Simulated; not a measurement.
## Clamped-ion strain scan in BAs

Method: DFT PBE, scalar-relativistic, plane waves, PAW. Cutoff 420 eV, Γ-centred 10×10×10 k-points, Gaussian smearing of 0.05 eV. No spin polarisation. Energies are free energies at this smearing, counted from the undisturbed cell; pressure is positive in compression.

The undisturbed cell (as given, not relaxed at this level; it stands at 2.8 GPa):

```xyz
2
Lattice="0.0000 2.3885 2.3885 2.3885 0.0000 2.3885 2.3885 2.3885 0.0000" Properties=species:S:1:pos:R:3 pbc="T T T"
B     0.0000    0.0000    0.0000
As    3.5827    3.5827    3.5827
```

The cell is strained by ε times the Voigt pattern (1, -1, 0, 0, 0, 0) (xx, yy, zz, yz, xz, xy; engineering shear) with fractional coordinates fixed.

```csv
ε,ΔE (meV/atom),"stress summed along the pattern (GPa, tension positive)",gap on the mesh (eV)
-0.0200,7.1,-8.28,0.74
-0.0100,1.8,-4.14,0.96
0.0000,0.0,0.00,1.18
0.0025,0.1,1.04,1.13
0.0050,0.5,2.07,1.07
0.0075,1.0,3.11,1.01
0.0125,2.8,5.18,0.90
0.0150,4.0,6.21,0.85
0.0175,5.5,7.25,0.79
```

By symmetry 0.0200 repeats -0.0200, -0.0150 repeats 0.0150, 0.0100 repeats -0.0100, -0.0050 repeats 0.0050 in energy, with the opposite slope along the path.

Timing: 9 of the runs behind this (PBE single point; inputs of 2 atoms) needed 3.2 to 12 s of wall time each (median 10 s), on one thread of AMD EPYC (Zen 3). Launch command: `dft run input.yaml --threads 1 --pin off --max-ram 2560MiB --backend cpu --events-out ev --progress --plain --runs-dir out`. The hosts were shared, so the times are rough. The program was a development build.
